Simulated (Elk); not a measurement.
## ZrB in Elk: convergence with rgkmax

The system is ZrB.

```
CELL_PARAMETERS angstrom
0.00000 2.32500 2.32500
2.32500 0.00000 2.32500
2.32500 2.32500 0.00000
ATOMIC_POSITIONS crystal
Zr 0.00000 0.00000 0.00000
B 0.50000 0.50000 0.50000
```

| Item | Value |
| --- | --- |
| Program | Elk 11.2.3 (patched build) |
| Task | convergence study |
| Functional | LDA |
| Potentials or basis | APW+lo |
| rgkmax | 4 |
| k mesh | 7 × 7 × 7 |
| Occupations | fermi-dirac, width 0.05 eV |
| Spin | no spin polarisation |

These are the settings of the first run; the series varies rgkmax, with any setting tied to it.

Hardware: 4 threads of Intel(R) Xeon(R) Platinum 8259CL CPU @ 2.50GHz (Skylake/Cascade Lake), on a shared host.

| rgkmax | energy less the tightest run, at zero smearing (meV/atom) | SCF cycles | CPU time (s) | peak memory (GiB) |
| --- | --- | --- | --- | --- |
| 4 | 1958.05 | 17 | 10 | 0.1 |
| 5 | 567.10 | 17 | 11 | 0.1 |
| 6 | 110.48 | 16 | 11 | 0.1 |
| 7 | 16.81 | 17 | 13 | 0.1 |
| 8 | 1.81 | 17 | 14 | 0.1 |
| 9 | -0.38 | 17 | 17 | 0.12 |
| 10 | -0.32 | 16 | 19 | 0.14 |
| 11 | 0.00 | 15 | 27 | 0.14 |

Against the tightest run, the energy stays within 1 meV/atom from 9 on. The tightest run that finished is the yardstick and may itself not be fully converged.

Caveat, for the tightest run too: some core charge leaks from the spheres.
